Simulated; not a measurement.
Here is a calculation.

File input.yaml:

```yaml
crystal:
  lattice:
    - [4.57947466, 0.0, 0.0]
    - [0.0, 4.57947466, 0.0]
    - [0.0, 0.0, 4.57947466]
  atoms:
    - { symbol: Ge, position: [0.16019179, 0.33980821, 0.66019179] }
    - { symbol: Ge, position: [0.33980821, 0.66019179, 0.16019179] }
    - { symbol: Ge, position: [0.66019179, 0.16019179, 0.33980821] }
    - { symbol: Ge, position: [0.83980821, 0.83980821, 0.83980821] }
    - { symbol: Co, position: [0.86316938, 0.63683062, 0.36316938], spin: 1.5 }
    - { symbol: Co, position: [0.63683062, 0.36316938, 0.86316938], spin: 1.5 }
    - { symbol: Co, position: [0.36316938, 0.86316938, 0.63683062], spin: 1.5 }
    - { symbol: Co, position: [0.13683062, 0.13683062, 0.13683062], spin: 1.5 }
hamiltonian:
  xc: pbesol
  pseudopotentials: { kind: paw }
magnetization:
  spin_polarized: true
  initial_magnetization: 6.0
  spin_locking: { lock_magnetization: hard }
kpoints:
  mp_grid: { grid: [5, 5, 5] }
scf:
  occupations: { method: fermi_dirac, width: 0.05 }
  lower_state_search: "off"
output:
  forces: true
  stress: true
  eigenvalues: true
```

Potentials or basis: built-in PAW.

Launch:

```sh
$ dft run input.yaml --threads 4 --pin off --max-ram 11264MiB --backend cpu --events-out ev --progress --plain --runs-dir out
```

Task: What does it give for the largest force?

Result: 0.311 eV/Å.

Task: Predict the pressure.

Result: 11.7 GPa.

Forces on the atoms (eV/Å):
```
Ge  -0.179  0.179 -0.179
Ge   0.179 -0.179 -0.179
Ge  -0.179 -0.179  0.179
Ge   0.179  0.179  0.179
Co  -0.136  0.136 -0.136
Co   0.136 -0.136 -0.136
Co  -0.136 -0.136  0.136
Co   0.136  0.136  0.136
```

Caveat: the total moment is fixed, so each spin has its own Fermi level; the PAW data sets come from PBE, with cores solved anew for the run's functional, which leaves a small shift of forces and pressure; the thresholds are loose for stress.

The PBEsol single point behind this (8 atoms in its input) took 5.2 s on 4 threads of Arm Neoverse V2, with a peak memory of 0.49 GiB. The host was shared, and the program was a development build.
